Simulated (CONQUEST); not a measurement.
The system is GeSe.

```
Se Ge
1.0
     3.82000    0.00000    0.00000
     0.00000    4.38000    0.00000
     0.00000    0.00000   10.79000
Se Ge
4 4
Direct
  0.25000 0.50300 0.14800
  0.25000 0.99700 0.64800
  0.75000 0.00300 0.35200
  0.75000 0.49700 0.85200
  0.25000 0.10600 0.87900
  0.25000 0.39400 0.37900
  0.75000 0.60600 0.62100
  0.75000 0.89400 0.12100
```

Base run:

- Program: CONQUEST 1.3
- Functional: PBE
- Potentials or basis: PseudoDojo NC PBE, SZP, grid cutoff 120 Ha
- k mesh: 5 × 5 × 2
- Occupations: fermi-dirac, width 0.05 eV
- Spin: no spin polarisation

Its results: band gap on the k mesh 0.67 eV, direct; pressure 7.3 GPa; largest force 0.970 eV/Å.

Q: After a change of settings the same cell gave: band gap on the k mesh 0.61 eV, indirect (least direct gap 0.67 eV); pressure 7.2 GPa; largest force 1.001 eV/Å. Which change was it?
A. potentials or basis from PseudoDojo NC PBE, SZP, grid cutoff 120 Ha to PseudoDojo NC PBE, DZ, grid cutoff 120 Ha; k mesh from 5 × 5 × 2 to 7 × 6 × 3
B. potentials or basis from PseudoDojo NC PBE, SZP, grid cutoff 120 Ha to PseudoDojo NC PBE, DZP, grid cutoff 120 Ha; k mesh from 5 × 5 × 2 to 7 × 6 × 3
C. potentials or basis from PseudoDojo NC PBE, SZP, grid cutoff 120 Ha to PseudoDojo NC PBE, SZ, grid cutoff 120 Ha; k mesh from 5 × 5 × 2 to 7 × 6 × 3
D. k mesh from 5 × 5 × 2 to 7 × 6 × 3

A: D.

Caveats: the atomic basis is small; an odd mesh through Γ misses points on the zone boundary, where band edges often lie; the basis of atomic orbitals isn't converged, which shifts pressures, moduli and gaps; forces of over 1 eV/Å show positions far from the minimum, so gaps and moduli don't describe the material at rest (some runs).

Cost: 8 timed runs behind this (PBE single point) needed 24 s to 2.1 min of wall time each (median 69 s), on one thread of Intel Xeon 6975P-C (Granite Rapids) or Intel Xeon Platinum 8259CL (Skylake/Cascade Lake). Launch command: `Conquest`. The hosts were shared, so the times are rough.
